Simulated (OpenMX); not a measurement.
A run of OpenMX 3.8.5 is set up as follows.

File SnSeS.dat:

```
System.CurrrentDirectory             ./
System.Name                          SnSeS
DATA.PATH                            ./DFT_DATA13
level.of.stdout                      1
level.of.fileout                     0
Species.Number                       3
<Definition.of.Atomic.Species
  Sn  Sn7.0-s3p2d2           Sn_PBE13
  Se  Se7.0-s3p2d2           Se_PBE13
  S   S7.0-s2p2d1f1          S_PBE13
Definition.of.Atomic.Species>

Atoms.Number                         3
Atoms.SpeciesAndCoordinates.Unit     FRAC
<Atoms.SpeciesAndCoordinates
    1  Sn    0.3249220000    0.6488380000    0.0049950000   7.000  7.000
    2  Se    0.0025770000    0.0064150000    0.7580380000   3.000  3.000
    3  S     0.6596950000    0.3278400000    0.2348170000   3.000  3.000
Atoms.SpeciesAndCoordinates>

Atoms.UnitVectors.Unit               Ang
<Atoms.UnitVectors
     3.7602027100    0.0000000000    0.0000000000
    -1.8801013550    3.2564310702    0.0000000000
     0.0000000000    0.0000000000    6.3640250100
Atoms.UnitVectors>

scf.XcType                           GGA-PBE
scf.SpinPolarization                 off
scf.ElectronicTemperature            580.226
scf.energycutoff                     500.0
scf.maxIter                          100
scf.EigenvalueSolver                 band
scf.Kgrid                            5 5 3
scf.Mixing.Type                      rmm-diisk
scf.Init.Mixing.Weight               0.05
scf.Min.Mixing.Weight                0.001
scf.Max.Mixing.Weight                0.3
scf.Mixing.History                   25
scf.Mixing.StartPulay                8
scf.criterion                        1.0e-8
scf.stress.tensor                    on
MD.Type                              nomd
```

Potentials or basis: OpenMX 2013 PBE set, Sn7.0-s3p2d2, Se7.0-s3p2d2, S7.0-s2p2d1f1, grid cutoff 500 Ry.

Launch:

```console
$ openmx SnSeS.dat -nt 1 > SnSeS.std
```

(1) What does it give for the Mulliken charges?

(2) Predict the pressure.

## Answers

(1) Sn +0.75; Se -0.39; S -0.36 e.

(2) 3.9 GPa.

Caveat: spin-orbit coupling is left out, which moves the levels of the heavy elements; an odd mesh through Γ misses points on the zone boundary, where band edges often lie; the basis of atomic orbitals isn't converged, which shifts pressures, moduli and gaps.

Time and hardware: the PBE single point behind this (3 atoms in its input) took 93 s of wall time on one thread of Arm Neoverse V2. The host was shared with other jobs, which can slow a run.
